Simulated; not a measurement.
## HfS under changes of volume

One of the cells (17.016 Å³/atom); the others are scaled copies at fixed shape and fractional positions:

```xyz
2
Lattice="3.3852 0.0000 0.0000 -1.6926 2.9317 0.0000 0.0000 0.0000 3.4292" Properties=species:S:1:pos:R:3 pbc="T T T"
Hf    0.0000    0.0000    0.0000
S     1.6926    0.9772    1.7146
```

The cell comes from a database or a generator and needn't be the stable form of this composition.

```yaml
Program: an electronic-structure code
Functional: PBE0
Potentials_or_basis: built-in PAW
Cutoff: "420 eV (not typed: the program's choice for these potentials)"
k_mesh: 4 × 4 × 4
Occupations: fermi-dirac, width 0.05 eV
Spin: no spin polarisation
```

```tsv
volume (Å³/atom)	energy over the lowest point (meV/atom)	pressure (GPa)
15.995	39.12	12.3
16.336	?	?
16.676	4.95	4.1
17.016	0.00	0.6
17.357	2.12	-2.5
17.697	10.57	-5.4
18.037	24.73	-7.9
```

Task: What does the run at 16.336 Å³/atom give?

Result: Energy over the lowest point 17.69 meV/atom; pressure 8.0 GPa.

Worked out: A Birch-Murnaghan fit of order 3 (a polynomial in V^(-2/3)) to the other rows has its minimum at 17.08 Å³/atom with B0 = V·E''(V) = 163 GPa and B' = 4.2 at fixed shape and positions, which overstates the stiffness. It gives 17.67 meV/atom at 16.336 Å³/atom, against the run's 17.69, and -dE/dV = 8.0 GPa, against 8.0.

Energies are extrapolated to zero smearing.

Caveats: all runs use coarse meshes; the PAW data sets come from PBE, with cores solved anew for the run's functional, which leaves a small shift of forces and pressure; the thresholds are loose for stress.

Run times: 7 timed runs behind this (PBE0 single point; inputs of 2 atoms) needed 62 to 71 s of wall time each (median 66 s), on 2 threads of Intel Xeon at 2.5 GHz (Skylake/Cascade Lake). Launch command: `dft run input.yaml --threads 2 --pin off --max-ram 5632MiB --backend cpu --events-out ev --progress --plain --runs-dir out`. The hosts were shared with other jobs. The program was a development build.
